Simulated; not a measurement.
Ti2O: strain energy, fitted

Ti2O, P-3m1, a = 2.979 Å, c = 4.805 Å. The structure is a COD entry; whether it is the stable form wasn't checked. The program: PBE, PAW, 420 eV, Γ-centred 18×18×10 mesh on 3 atoms, Gaussian smearing 0.10 eV; no spin polarisation. Series: equal strain along all axes, cell held, atoms relaxed; x is the strain in per cent. y is the free energy over the unstrained cell, V0 = 12.310 Å³/atom.

```
x (%) y (meV/atom)
 -3.0             ?
 -2.0         26.80
 -1.0          6.47
  0.0          0.00
  1.0          6.10
  2.0         23.59
  3.0         51.35
```

Task: Fit y = c2 x² + c3 x³ to the other rows, turn c2 into a modulus, and predict the missing energy.

Result: Least squares on the rows shown. y = 6.3003 x² − 0.19856 x³. In eV per unit strain² c2 is 63.00; the stiffness is B for this strain (E = 9/2 B V0 ε², shape held): 2 × 63.00 × 160.2 / (9 × 12.310) = 182 GPa. At x = -3.0 the fit asked for gives 62.06 meV/atom. The run gave 62.40 meV/atom, so the fit is 0.34 meV/atom too low, 0.54 % of the span of the series, against an rms of 0.02 meV/atom on the fitted rows. The row lies outside the fitted range. With a term in x⁴ added, a fit to the same known rows predicts 62.18 meV/atom, which recovers part of the miss; the known rows don't hold the rest.

Spin polarisation was left out, and a magnetic state may lie lower.

Wall time of the runs with 3 atoms in the input, where recorded: PBE single point, 11 s; PBE relaxation (6 runs), 31 to 36 s each. They ran on one thread (processor not recorded). This isn't a like-for-like benchmark. The program was a development build.
